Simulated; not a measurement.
**Computed properties of SnO2 (P4_2/mnm)**

From the experimental literature:
- lattice constant a: 4.737 Å (a, quoted experimental value; literature value quoted in the theory part; quoted in “Optimization of the hydrogen response characteristics of halogen-doped SnO2”, 2023, pmc:9925754)
- band gap: 3.6 eV (experimental gap quoted from earlier work; literature value quoted in passing in the paper's theory part; sample, method and temperature not given; quoted in “Study on the Photocatalytic Properties of Flower-Shaped SnO2”, 2022, pmc:9565917)
- Raman mode: about 478 cm⁻¹ (Eg; micro-Raman, 632.8 nm; ceramic; hot-pressed pellet of commercial micrometric powder, polycrystalline; “Surface-enhanced Raman scattering of SnO2 bulk material and colloidal solutions”, 2011, arxiv:1112.1813)
- Raman mode: about 776 cm⁻¹ (B2g; micro-Raman, 632.8 nm; ceramic; hot-pressed pellet of commercial micrometric powder, polycrystalline; “Surface-enhanced Raman scattering of SnO2 bulk material and colloidal solutions”, 2011, arxiv:1112.1813)

The calculated numbers come from an electronic-structure code. The values are computed, non-magnetic.

Structure: SnO2 (P4_2/mnm) from a database structure, at its r2SCAN minimum. It is tetragonal, P4_2/mnm (No. 136); a = 4.761 Å, c = 3.200 Å in the conventional setting, 12.09 Å³ an atom. Sn has 6 O at 2.06–2.07 Å; O has 3 Sn at 2.06–2.07 Å. The runs used a cell of 12 atoms, 2 times the primitive one, so meshes, points and the kind of gap refer to a folded zone.

```yaml
crystal:
  lattice:
    - [-3.20014, 3.36630, 3.36630]
    - [3.20014, -3.36630, 3.36630]
    - [3.20014, 3.36630, -3.36630]
  atoms:
    - { symbol: Sn, position: [0.00000, 0.25000, 0.75000] }
    - { symbol: Sn, position: [0.00000, 0.75000, 0.25000] }
    - { symbol: Sn, position: [0.50000, 0.50000, 0.50000] }
    - { symbol: Sn, position: [0.50000, 0.00000, 0.00000] }
    - { symbol: O, position: [0.19410, 0.19410, 0.50000] }
    - { symbol: O, position: [0.69410, 0.75000, 0.94410] }
    - { symbol: O, position: [0.19410, 0.69410, 0.00000] }
    - { symbol: O, position: [0.30590, 0.75000, 0.55590] }
    - { symbol: O, position: [0.69410, 0.25000, 0.44410] }
    - { symbol: O, position: [0.30590, 0.25000, 0.05590] }
    - { symbol: O, position: [0.80590, 0.30590, 0.00000] }
    - { symbol: O, position: [0.80590, 0.80590, 0.50000] }
```

Band edges at fixed r2SCAN geometry:
```tsv
level	k mesh	gap (eV)	kind	edges	least direct gap (eV)
PBE	6×6×6	1.10	direct	Γ	1.10
PBE+SOC	6×6×6	1.10	direct	Γ	1.10
r2SCAN	6×6×6	1.77	direct	Γ	1.77
HSE06	4×4×4	2.84	direct	Γ	2.84
PBE0	4×4×4	3.55	direct	Γ	3.55
```
PBE, PBE+SOC: smearing of 0.02 eV; the others have fixed occupations.
Wave cutoffs: 420 eV, 500 eV (r2SCAN).

HSE06 gives a direct gap of 2.84 eV at Γ. Spin-orbit coupling changes the PBE gap by +0.006 eV, to 1.10 eV.

r2SCAN covers 38 % of the step from PBE to HSE06. Spin-orbit coupling moves the least or the direct gap by up to 0.01 eV, so it can be left out where a tenth of an eV counts. All these functionals give a gap of the same kind, direct.

r2SCAN (ground state on 4×4×4): The clamped-ion dielectric constant comes out as 4.35, 4.00 and 4.00 along x, y and z. Born charges, averaged over directions: Sn +4.27, O -2.14 e. The program notes that the ground state's band table doesn't vouch for all the bands that the response reads.

On the PBEsol cell (a = 4.769 Å, c = 3.212 Å), with PBEsol: All optical modes at Γ are real, from 97 to 733 cm⁻¹ without the longitudinal term; this says nothing of other wave vectors. The long-range field leaves the highest mode where it is. By the program's warning the force constants, and with them frequencies and ε⁰, aren't converged on this mesh. The electronic dielectric tensor ε∞ is 4.90, 4.60 and 4.60 along x, y and z. With the ions relaxed, ε⁰ is 10.4, 13.5 and 13.5 along x, y and z. Born charges, averaged over directions: Sn +4.27, O -2.14 e. The program notes that the ground state's band table doesn't vouch for all the bands that the response reads.

Comparison with experiment:
- Lattice constant a, measured 4.737 Å: PBE 4.827 (+1.9 %), r2SCAN 4.761 (+0.5 %), PBEsol 4.769 (+0.7 %).
- Gap, measured 3.6 eV: PBE 1.10 (-2.50), PBE+SOC 1.10 (-2.50), r2SCAN 1.77 (-1.83), HSE06 2.84 (-0.76), PBE0 3.55 (-0.05) eV.
- Raman mode at 478 cm⁻¹ (Eg): the nearest PBEsol mode at Γ lies at 454 cm⁻¹ (-5.0 %).
- Raman mode at 776 cm⁻¹ (B2g): the nearest PBEsol mode at Γ lies at 733 cm⁻¹ (-5.5 %).
The calculated lattice is static; the measured one holds thermal expansion and zero-point motion. Measured gaps include zero-point and thermal shifts, optical ones also the exciton binding, and spin-orbit coupling, which only the levels marked +SOC hold. Reports marked as nanostructured, strained, doped, implanted or mixed samples, and transport gaps, were set aside. Modes are paired by degeneracy and infrared activity, where the label gives them, and frequency; they are harmonic.

The meshes of the hybrids are coarse, so their gaps aren't converged to the digits shown.

Time and hardware: 10 timed runs behind this needed 9 to 66 s of wall time each (median 19 s), on one NVIDIA H100 GPU, with 2 threads of AMD EPYC 7R13 (Zen 3). Of these: PBE band structure, 10 s; r2SCAN single point, 11 s; r2SCAN relaxation, 17 s; PBE relaxation, 22 s; PBE0 single point, 65 s; HSE06 single point, 66 s. Each time covers all that its run computed. The hosts were shared with other jobs. The program was a development build.
